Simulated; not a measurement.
# ZnSe: sliding across a plane

Aim: for ZnSe, slide the crystal rigidly across a (1 -1 1) plane.

Computed with an electronic-structure code (DFT PBE, scalar-relativistic, plane waves, PAW, unless a step's input says otherwise).

**1. The system as given**

Symmetry: F-43m, No. 216, cubic system. The conventional cell has a = 5.668 Å, b = 5.668 Å, c = 5.668 Å, α = 90.00°, β = 90.00°, γ = 90.00°. Zn (site symmetry -43m) is surrounded by 4 Se at 2.45 Å. Se (site symmetry -43m) has 4 Zn at 2.45 Å in its first shell of neighbours.

Coordinates:

```
CELL_PARAMETERS angstrom
2.83380 -2.83380 0.00000
2.83380 0.00000 -2.83380
5.66760 5.66760 5.66760
ATOMIC_POSITIONS crystal
Zn 0.66667 0.66667 0.33333
Zn 0.00000 0.00000 0.00000
Zn 0.33333 0.33333 0.66667
Se 0.66667 0.66667 0.08333
Se 0.00000 0.00000 0.75000
Se 0.33333 0.33333 0.41667
```

The cell is taken as given, not relaxed at this level.

**2. Zero of energy**

The cell is repeated 3 times, 6 atoms in all. The reference gives a free energy of -26368.5796 eV, pressure 2.10 GPa, largest force 0.000 eV/Å and gap on the mesh 1.29 eV. It was computed beforehand with the settings of the runs below.

**3. The scan: sliding across a plane**

The cut lies on the cell's a–b face, a (1 -1 1) plane of area 13.91 Å², between layers 2.45 Å apart (Se below, Zn above); the cell is 9.8 Å thick. Vector c is tilted by f times 1·a + 0·b (length 4.008 Å) with the atoms' Cartesian places fixed: one unrelaxed fault per cell.

**4. Point f = 0.200**

input.yaml reads:

```yaml
crystal:
  lattice:
    - [2.8338, -2.8338, 0.0]
    - [2.8338, 0.0, -2.8338]
    - [6.23436, 5.10084, 5.6676]
  atoms:
    - { symbol: Zn, position: [0.64166, 0.6666666667, 0.1250333333] }
    - { symbol: Zn, position: [-0.15834, 0.0, 0.7917] }
    - { symbol: Zn, position: [0.24166, 0.3333333333, 0.4583666667] }
    - { symbol: Se, position: [0.49166, 0.6666666667, 0.8750333333] }
    - { symbol: Se, position: [0.89166, 1.0, 0.5417] }
    - { symbol: Se, position: [0.29166, 0.3333333333, 0.2083666667] }
basis:
  ecutwfc: 420
kpoints:
  mp_grid: { grid: [8, 8, 3] }
hamiltonian:
  xc: pbe
scf:
  occupations: { method: gaussian, width: 0.05 }
output:
  forces: true
  stress: true
  eigenvalues: true
```

Command:

```bash
dft run input.yaml --threads 2 --pin off --max-ram 5120MiB --backend cpu --events-out ev --progress --plain --runs-dir out
```

Log (excerpt; [...] marks lines left out):

```text
Warning: RAYON_NUM_THREADS=2 ignored (pool sized by the plan → 2); use --threads N
[...]
Pseudopotentials: kind: paw
Pseudopotential: Zn, paw, valence charge 12, recommended cutoff 420 eV (normal), Zn.paw
Pseudopotential: Se, paw, valence charge 16, recommended cutoff 420 eV (normal), Se.paw
Functional definition: PBE
[...]
Crystal: 6 atoms, lattice volume = 136.540 Å³
Basis set: ecut = 420 eV, 2685 PW (Γ), exchange–correlation on 54×54×144 points (8 copies of the dense FFT grid, shifted against one another)
Bands: 51, of which v1, the nominal top of the filled ones, is band 42 counted from 1 (41 counted from 0)
Symmetry: 1 space group operations
Space group: P1 (ITA 1), of the structure as read, at distance tolerance 5.1e-5 Å
k-points: 98 of 192 (time reversal used)
[...]
SCF iter   1: F=—  HF=-26368.406916 eV  |F-HF|=—  |Δ(HF+E_count)|=         —  Δρ=7.96e-4  dr2=1.33e-3  ethr=1.77e-3  ⟨swp⟩=6.5  Hψ=20033  notcnv=0  defer=30
[...]
SCF iter   8: F=-26368.406723 eV  HF=-26368.406723 eV  |F-HF|=8.20e-9  |Δ(HF+E_count)|=   1.30e-7  Δρ=2.35e-6  dr2=6.64e-9  ethr=1.19e-10  ⟨swp⟩=7.8  Hψ=21319  notcnv=0
[...]
SCF converged after 8 iterations
Free energy (F): -26368.406723 eV
[...]
E sigma→0 (E₀):  -26368.406723 eV
Fermi energy:    7.460622 eV
[...]
--- Forces (eV/Å), atoms counted from 1 ---
  atom   1  Zn    -0.29666712     0.01961167    -0.16002070
  atom   2  Zn    -0.06515514     0.08843639    -0.05359087
  atom   3  Zn     0.00147095     0.06308610     0.04809446
  atom   4  Se     0.53190317    -0.16938767     0.17655852
  atom   5  Se    -0.01085414    -0.06978169    -0.03315241
  atom   6  Se    -0.16069817     0.06803099     0.02211064
[...]
--- Stress (GPa, compression-positive) ---
        0.335072      -0.014930      -0.992308
       -0.014930       2.716893       0.907737
       -0.992308       0.907737       2.240271
  P = ⅓ Tr σ = 1.7641 GPa (17.641 kbar)
--- Band table (eV; the first three rows and the last of 98) ---
[...]
```

Run time: 16 s. Hardware: 2 threads of Intel Xeon 6975P-C (Granite Rapids), shared host; peak memory 0.76 GiB.

**5. Point f = 0.400**

input.yaml reads:

```yaml
crystal:
  lattice:
    - [2.8338, -2.8338, 0.0]
    - [2.8338, 0.0, -2.8338]
    - [6.80112, 4.53408, 5.6676]
  atoms:
    - { symbol: Zn, position: [0.6166533333, 0.6666666667, 0.1250333333] }
    - { symbol: Zn, position: [-0.31668, 0.0, 0.7917] }
    - { symbol: Zn, position: [0.1499866667, 0.3333333333, 0.4583666667] }
    - { symbol: Se, position: [0.3166533333, 0.6666666667, 0.8750333333] }
    - { symbol: Se, position: [0.78332, 1.0, 0.5417] }
    - { symbol: Se, position: [0.2499866667, 0.3333333333, 0.2083666667] }
basis:
  ecutwfc: 420
kpoints:
  mp_grid: { grid: [8, 8, 3] }
hamiltonian:
  xc: pbe
scf:
  occupations: { method: gaussian, width: 0.05 }
output:
  forces: true
  stress: true
  eigenvalues: true
  write_density: true
  write_potential: true
  elf: true
  volumetric_format: npy
```

Command:

```bash
dft run input.yaml --threads 2 --pin off --max-ram 5120MiB --backend cpu --events-out ev --progress --plain --runs-dir out
```

Log:

```text
Warning: RAYON_NUM_THREADS=2 ignored (pool sized by the plan → 2); use --threads N
Engine: dft, x86_64-unknown-linux-gnu
Pseudopotentials: kind: paw
Pseudopotential: Zn, paw, valence charge 12, recommended cutoff 420 eV (normal), Zn.paw
Pseudopotential: Se, paw, valence charge 16, recommended cutoff 420 eV (normal), Se.paw
Functional definition: PBE
  parameter kappa = 0.804
  parameter beta = 0.06672455060314922
  exchange = pbe_x(kappa = kappa, mu = beta*pi^2/3)
  correlation = pbe_c(beta = beta)
Crystal: 6 atoms, lattice volume = 136.540 Å³
Basis set: ecut = 420 eV, 2697 PW (Γ), exchange–correlation on 54×54×144 points (8 copies of the dense FFT grid, shifted against one another)
Bands: 51, of which v1, the nominal top of the filled ones, is band 42 counted from 1 (41 counted from 0)
Symmetry: 1 space group operations
Space group: P1 (ITA 1), of the structure as read, at distance tolerance 5.1e-5 Å
k-points: 98 of 192 (time reversal used)
Non-local potential: Zn, projectors of the file, l = 0: 2, l = 1: 2, l = 2: 3, l = 3: 1
Non-local potential: Se, projectors of the file, l = 0: 2, l = 1: 2, l = 2: 3, l = 3: 1
PAW form: soft (Blöchl's): semilocal exchange-correlation on the pseudo side does not see the compensation charge
PAW one-centre angular grid: Zn, 590 points (default); XC on 64 Gauss nodes
PAW one-centre angular grid: Se, 590 points (default); XC on 64 Gauss nodes
Initial density: superposition of atomic densities (neutral atoms: chi_scale 0, normalization atom), corrected by the library's trained network
Initial wavefunctions: pseudopotential atomic-orbital guess
Functional: x = pbe(κ = 0.804, μ = 0.2195149727645171), c = pbe(β = 0.06672455060314922)
SCF iter   1: F=—  HF=-26367.987382 eV  |F-HF|=—  |Δ(HF+E_count)|=         —  Δρ=1.05e-3  dr2=2.73e-3  ethr=1.77e-3  ⟨swp⟩=6.2  Hψ=19862  notcnv=0  defer=40
preconditioner: auto → Resta (q_TF=auto, 2.516 Å⁻¹)  ε∞=5.5  [insulator: Δε(μ)=0.659 eV  Ē_g=11.011 eV  σ=0.050 eV  W_gap=1.00  n_scr=40 (ndim 8)  ℏωp=23.4 eV  f_vac=0.100  D(μ)=0.00/eV (n_scr^D=0)  ε∞_Penn≈5.5]
SCF iter   2: F=—  HF=-26367.986963 eV  |F-HF|=—  |Δ(HF+E_count)|=   4.19e-4  Δρ=6.03e-4  dr2=8.72e-4  ethr=3.25e-6  ⟨swp⟩=2.0  Hψ=9399  notcnv=0  defer=143
SCF iter   3: F=—  HF=-26367.987019 eV  |F-HF|=—  |Δ(HF+E_count)|=   5.65e-5  Δρ=4.13e-4  dr2=1.34e-4  ethr=1.04e-6  ⟨swp⟩=2.0  Hψ=8275  notcnv=0  defer=143
SCF iter   4: F=—  HF=-26367.986918 eV  |F-HF|=—  |Δ(HF+E_count)|=   1.02e-4  Δρ=1.17e-4  dr2=2.02e-5  ethr=1.59e-7  ⟨swp⟩=2.0  Hψ=8274  notcnv=0  defer=143
SCF iter   5: F=—  HF=-26367.986943 eV  |F-HF|=—  |Δ(HF+E_count)|=   2.47e-5  Δρ=6.70e-5  dr2=7.72e-6  ethr=2.41e-8  ⟨swp⟩=2.0  Hψ=8765  notcnv=0  defer=143
SCF iter   6: F=—  HF=-26367.986941 eV  |F-HF|=—  |Δ(HF+E_count)|=   1.14e-6  Δρ=2.38e-5  dr2=1.37e-6  ethr=9.19e-9  ⟨swp⟩=2.0  Hψ=8275  notcnv=0  defer=143
SCF iter   7: F=-26367.986942 eV  HF=-26367.986942 eV  |F-HF|=7.74e-8  |Δ(HF+E_count)|=   9.36e-7  Δρ=7.78e-6  dr2=9.37e-8  ethr=1.19e-10  ⟨swp⟩=11.0  Hψ=39650  notcnv=0
SCF 1 converged in 7 iterations: F = -26367.986942 eV  dr2 = 9.37e-8
SCF converged after 7 iterations
Free energy (F): -26367.986942 eV
Harris-Foulkes:  -26367.986942 eV  (|F-HF|=7.74e-8)
Internal energy: -26367.986942 eV  (E = F + TS)
E sigma→0 (E₀):  -26367.986942 eV
Fermi energy:    7.390128 eV
--- Per-component energies (eV) ---
  E_band       = -1142.023283
  E_kinetic    = 749.264073
  E_local      = -13084.004508  (includes V_loc(G=0)·N_el)
  E_nonlocal   = 55.990364
  E_hartree    = 6061.245280
  E_xc         = -723.661640
  E_vxc        = -449.730413  (∫ρ·V_xc dr)
  E_paw        = -11218.943627  (= ΣΔE_a)
  E_vpaw       = -536.031451  (= ΣTr[D̂ρ^β])
  E_aug_tail   = -0.002797  (compensation charges beyond the density's cutoff)
  E_ewald      = -8207.874088
  E_smearing   = -0.000000  (= −TS)
  E_closure    = -0.000000  (closes the sum)
  Σ components = -26367.986942   (vs F -26367.986942, Δ=0.00e0)
--- Forces (eV/Å), atoms counted from 1 ---
  atom   1  Zn    -0.28172195     0.09867265    -0.17050357
  atom   2  Zn    -0.02997982     0.08644523    -0.12448560
  atom   3  Zn     0.07260464     0.12116133     0.15241327
  atom   4  Se     0.56171368    -0.10259419     0.15708474
  atom   5  Se    -0.10057360    -0.14444262    -0.10347225
  atom   6  Se    -0.22202379    -0.05921541     0.08899305
  max |Σ_I F_I| component: 2.96e-5 eV/Å
--- Stress (GPa, compression-positive) ---
       -0.368109       0.525630      -0.358009
        0.525630       1.904799       1.310277
       -0.358009       1.310277       3.017022
  P = ⅓ Tr σ = 1.5179 GPa (15.179 kbar)
--- Band table (eV; the first three rows and the last of 98) ---
  k-point 0: bands = ["-40.3817", "-40.3783", "-40.3678", "-40.3626", "-40.3584", "-39.9918", "-39.9905", "-39.9874", "-39.9850", "-39.9838", "-39.7377", "-39.7348", "-39.7019", "-39.6816", "-39.6759", "-6.5474", "-5.9643", "-5.5792", "-0.0444", "-0.0325", "0.0761", "0.2552", "0.2678", "0.3153", "0.3219", "0.4044", "0.5018", "0.5116", "0.5843", "0.6249", "0.6293", "0.8029", "0.8158", "2.6174", "3.0819", "5.8518", "5.9306", "6.3185", "6.4289", "6.6735", "6.8053", "7.0542", "7.7260", "9.3235", "9.6058", "12.4287", "12.6005", "12.7683", "13.0256", "13.1063", "13.1897"]
  k-point 1: bands = ["-40.3817", "-40.3783", "-40.3678", "-40.3626", "-40.3584", "-39.9918", "-39.9905", "-39.9874", "-39.9850", "-39.9838", "-39.7377", "-39.7348", "-39.7019", "-39.6816", "-39.6759", "-6.5107", "-6.0698", "-5.5048", "-0.0443", "-0.0326", "0.0766", "0.2531", "0.2691", "0.3189", "0.3200", "0.3669", "0.5060", "0.5120", "0.6249", "0.6285", "0.7130", "0.8026", "0.8158", "1.9209", "4.1861", "5.7357", "5.9019", "5.9713", "6.3027", "6.3970", "6.7807", "6.8134", "8.5382", "9.3476", "9.5036", "12.2777", "12.5498", "12.7246", "12.9488", "13.1342", "13.2074"]
  k-point 2: bands = ["-40.3817", "-40.3782", "-40.3678", "-40.3626", "-40.3584", "-39.9918", "-39.9905", "-39.9874", "-39.9850", "-39.9838", "-39.7377", "-39.7348", "-39.7019", "-39.6816", "-39.6759", "-6.4631", "-5.8981", "-5.5101", "-0.0382", "-0.0152", "0.0897", "0.2545", "0.2653", "0.3237", "0.3339", "0.4186", "0.5155", "0.5238", "0.5992", "0.6244", "0.6294", "0.8020", "0.8162", "2.6597", "3.1218", "5.0942", "5.5162", "5.6571", "5.8009", "6.1275", "6.6083", "6.9448", "8.6626", "10.0586", "10.3317", "11.9862", "12.5063", "12.7980", "12.9638", "13.0515", "13.3876"]
  k-point 97: bands = ["-40.3815", "-40.3783", "-40.3678", "-40.3624", "-40.3584", "-39.9916", "-39.9906", "-39.9873", "-39.9850", "-39.9838", "-39.7375", "-39.7348", "-39.7019", "-39.6817", "-39.6758", "-5.8736", "-5.4828", "-5.0556", "0.0429", "0.0791", "0.2382", "0.2883", "0.2991", "0.3930", "0.4315", "0.5576", "0.6080", "0.6352", "0.6445", "0.6559", "0.8338", "0.8570", "0.9211", "1.6514", "1.8715", "2.4138", "4.0706", "4.6706", "5.0948", "5.1919", "5.7181", "5.9789", "8.6316", "9.9806", "10.3402", "11.1105", "11.9110", "12.9423", "13.6610", "14.3459", "15.0367"]
```

Run time: 20 s. Hardware: 2 threads of Intel Xeon 6975P-C (Granite Rapids), shared host; peak memory 0.75 GiB.

Density in a lattice plane of the grid's cell (edges 4.01 and 9.95 Å, at 0.000 of the third edge), which holds Zn and Se.

Values in e/Å³, 12 rows by 6 columns:
```
0.19 0.24 0.15 0.12 0.14 0.12
0.25 0.27 0.25 0.82 9.98 0.86
0.14 0.08 0.10 0.48 8.75 1.48
0.11 0.03 0.04 0.15 0.43 0.37
0.50 0.09 0.07 0.36 3.78 7.00
0.76 0.21 0.15 0.33 1.97 8.93
0.17 0.11 0.12 0.11 0.18 0.25
0.03 0.05 0.09 0.07 0.03 0.02
0.03 0.10 0.28 0.24 0.08 0.02
0.03 0.11 0.36 0.41 0.14 0.04
0.02 0.05 0.13 0.18 0.09 0.03
0.05 0.06 0.05 0.05 0.05 0.04
```
Columns run along the first of these edges and rows up along the second, over one cell in 6 and 12 even steps from the bottom left corner. Atoms in the plane (fractional): Zn at (0.68, 0.79), Se at (0.78, 0.54).

ELF in the same plane.

Values, 12 rows by 6 columns:
```
0.62 0.65 0.45 0.17 0.16 0.24
0.50 0.67 0.51 0.16 0.02 0.15
0.18 0.29 0.24 0.18 0.02 0.12
0.29 0.03 0.04 0.36 0.57 0.56
0.74 0.25 0.14 0.70 0.66 0.56
0.81 0.38 0.17 0.65 0.75 0.47
0.54 0.21 0.17 0.21 0.54 0.63
0.03 0.11 0.28 0.18 0.04 0.03
0.03 0.35 0.68 0.63 0.23 0.02
0.02 0.29 0.58 0.59 0.39 0.05
0.02 0.08 0.23 0.24 0.20 0.04
0.27 0.26 0.11 0.06 0.04 0.07
```
Columns run along the first of these edges and rows up along the second, over one cell in 6 and 12 even steps from the bottom left corner. Atoms in the plane (fractional): Zn at (0.68, 0.79), Se at (0.78, 0.54).

Both are smooth fields of the valence electrons: close to the nuclei they are not physical.

The highest ELF values outside the cores: 0.84 beside Se, off the lines to its neighbours, 0.9 Å from Se; 0.84 in the shell around Se, 0.8 Å from Se; 0.83 on the Se–Zn line, 0.8 Å from Se.

**6. Point f = 0.100**

input.yaml reads:

```yaml
crystal:
  lattice:
    - [2.8338, -2.8338, 0.0]
    - [2.8338, 0.0, -2.8338]
    - [5.95098, 5.38422, 5.6676]
  atoms:
    - { symbol: Zn, position: [0.6541633333, 0.6666666667, 0.1250333333] }
    - { symbol: Zn, position: [-0.07917, 0.0, 0.7917] }
    - { symbol: Zn, position: [0.2874966667, 0.3333333333, 0.4583666667] }
    - { symbol: Se, position: [0.5791633333, 0.6666666667, 0.8750333333] }
    - { symbol: Se, position: [0.94583, 1.0, 0.5417] }
    - { symbol: Se, position: [0.3124966667, 0.3333333333, 0.2083666667] }
basis:
  ecutwfc: 420
kpoints:
  mp_grid: { grid: [8, 8, 3] }
hamiltonian:
  xc: pbe
scf:
  occupations: { method: gaussian, width: 0.05 }
output:
  forces: true
  stress: true
  eigenvalues: true
```

Command:

```bash
dft run input.yaml --threads 2 --pin off --max-ram 5120MiB --backend cpu --events-out ev --progress --plain --runs-dir out
```

Log (excerpt; [...] marks lines left out):

```text
[...]
SCF converged after 8 iterations
Free energy (F): -26368.538046 eV
[...]
E sigma→0 (E₀):  -26368.538046 eV
Fermi energy:    7.457686 eV
[...]
--- Forces (eV/Å), atoms counted from 1 ---
  atom   1  Zn    -0.11126993     0.00753196    -0.05715042
  atom   2  Zn    -0.04129303     0.04783245    -0.01544885
  atom   3  Zn    -0.00912095     0.02587155     0.01233483
  atom   4  Se     0.23563561    -0.10976523     0.06357372
  atom   5  Se     0.00679301    -0.02776876    -0.00847020
  atom   6  Se    -0.08074446     0.05629656     0.00516031
[...]
--- Stress (GPa, compression-positive) ---
        1.349951      -0.039129      -0.541895
       -0.039129       2.519669       0.459951
       -0.541895       0.459951       2.114485
  P = ⅓ Tr σ = 1.9947 GPa (19.947 kbar)
--- Band table (eV; the first three rows and the last of 98) ---
[...]
```

Wall time 16 s (2 threads of Intel Xeon 6975P-C (Granite Rapids), shared host); peak memory 0.75 GiB.

**7. f = 0.300**

input.yaml reads:

```yaml
crystal:
  lattice:
    - [2.8338, -2.8338, 0.0]
    - [2.8338, 0.0, -2.8338]
    - [6.51774, 4.81746, 5.6676]
  atoms:
    - { symbol: Zn, position: [0.6291566667, 0.6666666667, 0.1250333333] }
    - { symbol: Zn, position: [-0.23751, 0.0, 0.7917] }
    - { symbol: Zn, position: [0.1958233333, 0.3333333333, 0.4583666667] }
    - { symbol: Se, position: [0.4041566667, 0.6666666667, 0.8750333333] }
    - { symbol: Se, position: [0.83749, 1.0, 0.5417] }
    - { symbol: Se, position: [0.2708233333, 0.3333333333, 0.2083666667] }
basis:
  ecutwfc: 420
kpoints:
  mp_grid: { grid: [8, 8, 3] }
hamiltonian:
  xc: pbe
scf:
  occupations: { method: gaussian, width: 0.05 }
output:
  forces: true
  stress: true
  eigenvalues: true
```

Command:

```bash
dft run input.yaml --threads 2 --pin off --max-ram 5120MiB --backend cpu --events-out ev --progress --plain --runs-dir out
```

Log (excerpt; [...] marks lines left out):

```text
[...]
SCF converged after 7 iterations
Free energy (F): -26368.197963 eV
[...]
E sigma→0 (E₀):  -26368.197963 eV
Fermi energy:    7.433105 eV
[...]
--- Forces (eV/Å), atoms counted from 1 ---
  atom   1  Zn    -0.38967497     0.08278853    -0.20154010
  atom   2  Zn    -0.06366254     0.10566357    -0.09586879
  atom   3  Zn     0.03088526     0.10049876     0.10033340
  atom   4  Se     0.68829265    -0.20194907     0.21357069
  atom   5  Se    -0.05023543    -0.11442794    -0.06889579
  atom   6  Se    -0.21559696     0.02744841     0.05241927
[...]
--- Stress (GPa, compression-positive) ---
       -0.434300       0.213748      -0.996230
        0.213748       2.601414       1.295998
       -0.996230       1.295998       2.582504
  P = ⅓ Tr σ = 1.5832 GPa (15.832 kbar)
--- Band table (eV; the first three rows and the last of 98) ---
[...]
```

Wall time 17 s (2 threads of Intel Xeon 6975P-C (Granite Rapids), shared host); peak memory 0.76 GiB.

**8. f = 0.500**

input.yaml reads:

```yaml
crystal:
  lattice:
    - [2.8338, -2.8338, 0.0]
    - [2.8338, 0.0, -2.8338]
    - [7.0845, 4.2507, 5.6676]
  atoms:
    - { symbol: Zn, position: [0.60415, 0.6666666667, 0.1250333333] }
    - { symbol: Zn, position: [-0.39585, 0.0, 0.7917] }
    - { symbol: Zn, position: [0.10415, 0.3333333333, 0.4583666667] }
    - { symbol: Se, position: [0.22915, 0.6666666667, 0.8750333333] }
    - { symbol: Se, position: [0.72915, 1.0, 0.5417] }
    - { symbol: Se, position: [0.22915, 0.3333333333, 0.2083666667] }
basis:
  ecutwfc: 420
kpoints:
  mp_grid: { grid: [8, 8, 3] }
hamiltonian:
  xc: pbe
scf:
  occupations: { method: gaussian, width: 0.05 }
output:
  forces: true
  stress: true
  eigenvalues: true
```

Command:

```bash
dft run input.yaml --threads 2 --pin off --max-ram 5120MiB --backend cpu --events-out ev --progress --plain --runs-dir out
```

Log (excerpt; [...] marks lines left out):

```text
Warning: crystal.symmetry: narrowed to the stabiliser of the k-point mesh — unitary ops 2 → 1; excluded 1 operation that carries a point of the 8×8×3 mesh (shift [0, 0, 0]) off the mesh (the run samples exactly the mesh kpoints.mp_grid names, as under crystal.symmetry.detect: false, and [...]
Warning: RAYON_NUM_THREADS=2 ignored (pool sized by the plan → 2); use --threads N
[...]
Pseudopotentials: kind: paw
Pseudopotential: Zn, paw, valence charge 12, recommended cutoff 420 eV (normal), Zn.paw
Pseudopotential: Se, paw, valence charge 16, recommended cutoff 420 eV (normal), Se.paw
Functional definition: PBE
[...]
Crystal: 6 atoms, lattice volume = 136.540 Å³
Basis set: ecut = 420 eV, 2697 PW (Γ), exchange–correlation on 54×54×144 points (8 copies of the dense FFT grid, shifted against one another)
Bands: 51, of which v1, the nominal top of the filled ones, is band 42 counted from 1 (41 counted from 0)
Symmetry: 1 space group operations
k-points: 98 of 192 (time reversal used)
[...]
SCF iter   1: F=—  HF=-26367.894920 eV  |F-HF|=—  |Δ(HF+E_count)|=         —  Δρ=1.13e-3  dr2=3.18e-3  ethr=1.77e-3  ⟨swp⟩=6.2  Hψ=19821  notcnv=0  defer=32
[...]
SCF iter   9: F=-26367.894418 eV  HF=-26367.894418 eV  |F-HF|=1.16e-9  |Δ(HF+E_count)|=   4.92e-8  Δρ=2.03e-6  dr2=4.71e-9  ethr=1.19e-10  ⟨swp⟩=4.3  Hψ=17818  notcnv=0
[...]
SCF converged after 9 iterations
Free energy (F): -26367.894418 eV
[...]
E sigma→0 (E₀):  -26367.894418 eV
Fermi energy:    7.366944 eV
[...]
--- Forces (eV/Å), atoms counted from 1 ---
  atom   1  Zn    -0.04878731    -0.04882289    -0.14347192
  atom   2  Zn     0.03110606     0.03109550    -0.13359254
  atom   3  Zn     0.11012040     0.11010549     0.17590266
  atom   4  Se     0.20920047     0.20894131     0.11169819
  atom   5  Se    -0.14008285    -0.14008521    -0.11845613
  atom   6  Se    -0.16156598    -0.16124313     0.10791713
[...]
--- Stress (GPa, compression-positive) ---
        0.653723       0.668999       0.650972
        0.668999       0.651145       0.649665
        0.650972       0.649665       3.225799
  P = ⅓ Tr σ = 1.5102 GPa (15.102 kbar)
--- Band table (eV; the first three rows and the last of 98) ---
[...]
```

Run time: 18 s. Hardware: 2 threads of Intel Xeon 6975P-C (Granite Rapids), shared host; peak memory 0.76 GiB.

**9. The scan collected**

The scan, with free energies counted from the undisturbed cell:

```csv
f,γ (mJ/m²),shear traction (GPa),gap on the mesh (eV)
0.000,0,0.0,1.29
0.100,48,2.4,1.17
0.200,199,5.1,1.01
0.300,440,6.6,0.84
0.400,683,4.9,0.67
0.500,789,0.0,0.60
```

Not run, since symmetry makes them alike: 0.600 repeats 0.400, 0.800 repeats 0.200, 0.700 repeats 0.300, 0.900 repeats 0.100. Energy, pressure and gap are the same there.

**10. Outcome**

```
                      quantity                   value
  highest fault energy sampled  789 mJ/m² at f = 0.500
largest shear traction sampled                 6.6 GPa
```

In words: Of the points run, the one at f = 0.500 is highest, 789 mJ/m². Nothing is relaxed, so these energies are upper bounds; letting the layers move apart would lower them. The gap on the mesh stays between 0.60 and 1.29 eV.
